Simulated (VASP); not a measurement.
CrBr2:

```
Br Cr
1.0
     3.74467   -1.83106    0.00000
     3.74467    1.83106    0.00000
    -0.72685    0.00000    6.46595
Br Cr
2 1
Direct
  0.35423 0.35423 0.76677
  0.64577 0.64577 0.23323
  0.00000 0.00000 0.00000
```

The cell is a database's computed one.

```yaml
Program: VASP 6.6.1
Task: relaxation of cell and atoms
Functional: PBE
Potentials_or_basis: VASP PAW PBE potentials, release 64 (Br, Cr_pv)
Cutoff: 600 eV
k_mesh: 6 × 6 × 3
Occupations: fermi-dirac, width 0.05 eV
Spin: collinear spin, ferromagnetic start
Starting_moments: "[0.0, 0.0, 3.0] μB"
```

At the start: pressure -0.2 GPa; volume 29.56 Å³/atom.

Task: How do energy, volume and symmetry change on relaxing?

Result: Over 15 steps the energy falls by 4.0 meV/atom and the volume is 31.65 Å³/atom (+7.1 %); space group C2/m (No. 12, to 0.05 Å); moment 4.00 μB per cell.

Step by step:
| step | energy change (eV) | largest force (eV/Å) | pressure (GPa) | volume (Å³) |
| --- | --- | --- | --- | --- |
| 1 | 0.0000 | 0.1285 | -0.21 | 88.67 |
| 2 | -0.0013 | 0.0333 | 0.25 | 88.18 |
| 3 | -0.0013 | 0.0435 | 0.20 | 88.24 |
| 4 | -0.0022 | 0.0411 | 0.19 | 88.55 |
| 5 | -0.0043 | 0.0339 | 0.15 | 89.50 |
| 6 | -0.0074 | 0.0216 | 0.10 | 91.40 |
| 7 | -0.0095 | 0.0322 | 0.06 | 95.25 |
| 8 | -0.0059 | 0.1823 | -0.73 | 96.92 |
| 9 | -0.0099 | 0.0309 | -0.14 | 95.65 |
| 10 | -0.0111 | 0.0282 | -0.02 | 95.13 |
| 11 | -0.0112 | 0.0277 | 0.02 | 94.97 |
| 12 | -0.0118 | 0.0125 | 0.08 | 94.76 |
| 13 | -0.0118 | 0.0026 | 0.06 | 94.82 |
| 14 | -0.0115 | 0.0472 | -0.18 | 95.44 |
| 15 | -0.0119 | 0.0093 | -0.01 | 94.96 |

Final structure:
```xyz
3
Lattice="3.7575 -1.8259 0.0045 3.7575 1.8259 0.0045 -0.7186 0.0000 6.9198" Properties=species:S:1:pos:R:3 pbc="T T T"
Br    2.1192    0.0000    5.4253
Br    4.6772    0.0000    1.5034
Cr    0.0000    0.0000    0.0000
```

Caveat: this functional lacks dispersion, which binds the layers, so the pressure and a relaxed spacing across them are unreliable.

Timing: the PBE cell relaxation behind this (3 atoms in its input) took 15 min (wall time) on one MPI rank of Intel Xeon 6975P-C (Granite Rapids). Command: `mpirun -np 1 vasp_std > vasp.out`. The host was shared with other jobs, which can slow a run.
